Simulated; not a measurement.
Input, command and steps of a relaxation.

```yaml
crystal:
  lattice:
    - [2.8494913795, 0.0, 0.0]
    - [0.0, 2.8494913795, 0.0]
    - [0.0, 0.0, 8.8916841198]
  atoms:
    - { symbol: Ti, position: [0.0, 0.5, 0.6088436767] }
    - { symbol: Ti, position: [0.5, 0.0, 0.3911563233] }
    - { symbol: Cd, position: [0.0, 0.5, 0.1343237859] }
    - { symbol: Cd, position: [0.5, 0.0, 0.8656762141] }
basis:
  ecutwfc: 420
kpoints:
  mp_grid: { grid: [14, 14, 6] }
hamiltonian:
  xc: pbe
scf:
  occupations: { method: gaussian, width: 0.1 }
output:
  forces: true
  stress: true
  eigenvalues: true
relax:
  adjacent_minimum: "off"
  f_tol: 0.01
  max_steps: 30
  cell: { stress_tol: 0.1, fix: [volume] }
```

```bash
dft run input.yaml --threads 1 --pin off --max-ram 2560MiB --backend cpu --events-out ev --progress --plain --runs-dir out
```

Method: DFT PBE, scalar-relativistic, plane waves, PAW.

The volume is held at 0.94 times that of the relaxed cell.

Of 5 frames 4 are shown, positions in Å and forces in eV/Å; the SCF threshold varies from step to step. Steps run on the plane waves of an earlier cell, with a Pulay correction in the pressure. The basis is chosen afresh for the last frame, the zero of the energies, and at times for earlier ones too; energy and pressure step there, also at an unchanged geometry. The mark taken_back stands on steps that the optimiser undid.

```xyz
4
Lattice="2.8495 0.0000 0.0000 0.0000 2.8495 0.0000 0.0000 0.0000 8.8917" Properties=species:S:1:pos:R:3:forces:R:3 pbc="T T T" step=1 free_energy_over_end_meV_per_atom=0.37 pressure_GPa=6.03
Ti    0.0000    1.4247    5.4136    0.0000    0.0000    0.1180
Ti    1.4247    0.0000    3.4780    0.0000    0.0000   -0.1180
Cd    0.0000    1.4247    1.1944    0.0000    0.0000   -0.0298
Cd    1.4247    0.0000    7.6973    0.0000    0.0000    0.0298
4
Lattice="2.8522 0.0000 0.0000 0.0000 2.8522 0.0000 0.0000 0.0000 8.8750" Properties=species:S:1:pos:R:3:forces:R:3 pbc="T T T" step=2 free_energy_over_end_meV_per_atom=0.51 pressure_GPa=5.62 taken_back
Ti    0.0000    1.4261    5.4245    0.0000    0.0000   -0.1075
Ti    1.4261    0.0000    3.4504    0.0000    0.0000    0.1075
Cd    0.0000    1.4261    1.1719    0.0000    0.0000    0.0729
Cd    1.4261    0.0000    7.7030    0.0000    0.0000   -0.0729
4
Lattice="2.8516 0.0000 0.0000 0.0000 2.8516 0.0000 0.0000 0.0000 8.8786" Properties=species:S:1:pos:R:3:forces:R:3 pbc="T T T" step=3 free_energy_over_end_meV_per_atom=0.01 pressure_GPa=5.84
Ti    0.0000    1.4258    5.4159    0.0000    0.0000   -0.0040
Ti    1.4258    0.0000    3.4626    0.0000    0.0000    0.0040
Cd    0.0000    1.4258    1.1874    0.0000    0.0000   -0.0178
Cd    1.4258    0.0000    7.6911    0.0000    0.0000    0.0178
4
Lattice="2.8520 0.0000 0.0000 0.0000 2.8520 0.0000 0.0000 0.0000 8.8760" Properties=species:S:1:pos:R:3:forces:R:3 pbc="T T T" step=5 free_energy_over_end_meV_per_atom=0.00 pressure_GPa=5.82
Ti    0.0000    1.4260    5.4146    0.0000    0.0000    0.0026
Ti    1.4260    0.0000    3.4614    0.0000    0.0000   -0.0026
Cd    0.0000    1.4260    1.1834    0.0000    0.0000    0.0092
Cd    1.4260    0.0000    7.6926    0.0000    0.0000   -0.0092
```

Cost: the PBE fixed-volume relaxation behind this (4 atoms in its input) took 1.9 min on one thread (processor not recorded). The program was a development build.
